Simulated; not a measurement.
## InPt$_{3}$: distorted cells

The calculation used an electronic-structure code, DFT PBE, scalar-relativistic, plane waves, PAW.

Settings: cutoff 420 eV, Γ-centred mesh 10×10×10 on the computed 4-atom cell, Gaussian smearing of 0.10 eV; no spin polarisation.

Reference cell:

```yaml
crystal:
  lattice:
    - [3.98800, 0.00000, 0.00000]
    - [0.00000, 3.98800, 0.00000]
    - [0.00000, 0.00000, 3.98800]
  atoms:
    - { symbol: In, position: [0.00000, 0.00000, 0.00000] }
    - { symbol: Pt, position: [0.50000, 0.50000, 0.00000] }
    - { symbol: Pt, position: [0.00000, 0.50000, 0.50000] }
    - { symbol: Pt, position: [0.50000, 0.00000, 0.50000] }
```

Each variant moves atoms of this cell by the vectors given, if any (Å), and then applies a symmetric strain (tensor components, Cartesian axes). The reference cell isn't relaxed at this level. Energies are per atom at zero smearing, counted from the lowest variant. Pressure is positive in compression.

1. strain (xx yy zz yz xz xy, %) 0.30 0.30 0.30 0.00 0.00 0.00
2. no strain; moves: Pt3 (0.145, 0.032, -0.019)
3. strain (xx yy zz yz xz xy, %) -2.23 0.95 -1.86 0.00 0.00 -0.10; moves: In1 (-0.066, 0.016, 0.000); Pt2 (0.049, -0.048, 0.000); Pt3 (-0.038, 0.011, 0.000); Pt4 (0.055, 0.021, 0.000)
4. strain (xx yy zz yz xz xy, %) 1.58 0.08 1.58 0.00 0.00 0.00; moves: Pt2 (0.000, -0.141, 0.000); Pt3 (0.000, 0.141, 0.000)
5. strain (xx yy zz yz xz xy, %) 5.65 1.41 3.78 0.00 4.00 0.00; moves: In1 (0.112, 0.000, -0.046); Pt2 (-0.095, 0.000, 0.111); Pt3 (-0.015, 0.000, -0.003); Pt4 (-0.002, 0.000, -0.062)
6. strain (xx yy zz yz xz xy, %) -5.62 0.38 -5.62 0.00 0.00 0.00

```csv
variant,ΔE (meV/atom),P (GPa),largest force (eV/Å),space group
1,0.0,7.93,0.00,Pm-3m
2,40.3,11.62,1.73,P1
3,100.3,20.72,1.62,Pm
4,24.2,4.72,1.02,P-4m2
5,79.6,-6.70,1.55,Pm
6,310.2,47.79,0.00,P4/mmm
```

Spin–orbit coupling is left out, which can shift energies with elements as heavy as these.

Time and hardware: 6 timed runs behind this (PBE single point; inputs of 4 atoms) took 3.2 to 57 s of wall time each (median 22 s), on one thread (processor not recorded). The program was a development build.
